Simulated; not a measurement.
BaAlSi: what symmetry allows forces and stress to be

```
CELL_PARAMETERS angstrom
4.30761 0.00000 0.00000
-2.15381 3.73050 0.00000
0.00000 0.00000 5.22585
ATOMIC_POSITIONS crystal
Ba 0.00603 0.01206 0.00000
Al 0.66667 0.33333 0.50000
Si 0.33333 0.66667 0.50000
```

These are results of an electronic-structure code, DFT PBE, scalar-relativistic, plane waves, PAW, not measurements.

Cutoff 420 eV; k points 12×12×8 on the computed 3-atom cell (Γ-centred); Gaussian smearing, width 0.10 eV; no spin polarisation.

This distorted cell has space group Amm2, with 4 operations.

Problem. Without a calculation: in which directions can each atom feel a force?

Solution. A force must be left unchanged by every operation that keeps its atom in place, so it lies in the space that those operations leave fixed. Atoms that the group maps onto each other feel forces of one size.
```json
{"atom": "Ba1", "site symmetry": "mm2", "operations at the site": "4", "equivalent to atom": "1", "allowed force (Cartesian)": "along (0.00, 1.00, 0.00)"}
{"atom": "Al2", "site symmetry": "mm2", "operations at the site": "4", "equivalent to atom": "2", "allowed force (Cartesian)": "along (0.00, 1.00, 0.00)"}
{"atom": "Si3", "site symmetry": "mm2", "operations at the site": "4", "equivalent to atom": "3", "allowed force (Cartesian)": "along (0.00, 1.00, 0.00)"}
```

That leaves 3 independent force components of 9, tied by 1 condition that the forces sum to zero, so 2 remain. A relaxation in this cell that keeps the symmetry moves the atoms in these directions alone.

Problem. And the stress tensor?

Solution. It must be invariant under the point group, which leaves 3 independent components: yz, xz, xy vanish.

Problem. Do the computed values obey this?

Solution. Yes. Forces (eV/Å):
```
Ba1  0.000 -0.105  0.000
Al2  0.000  0.058  0.000
Si3  0.000  0.048  0.000
```

Stress (GPa, compression positive, xx yy zz yz xz xy): 0.25 0.04 -0.71 0.00 0.00 0.00. The program imposes the same operations on density, forces and stress, so this confirms the analysis and is no independent test of the calculation.

The PBE single point behind this (3 atoms in its input) took 46 s of wall time on one thread (processor not recorded). The program was a development build.
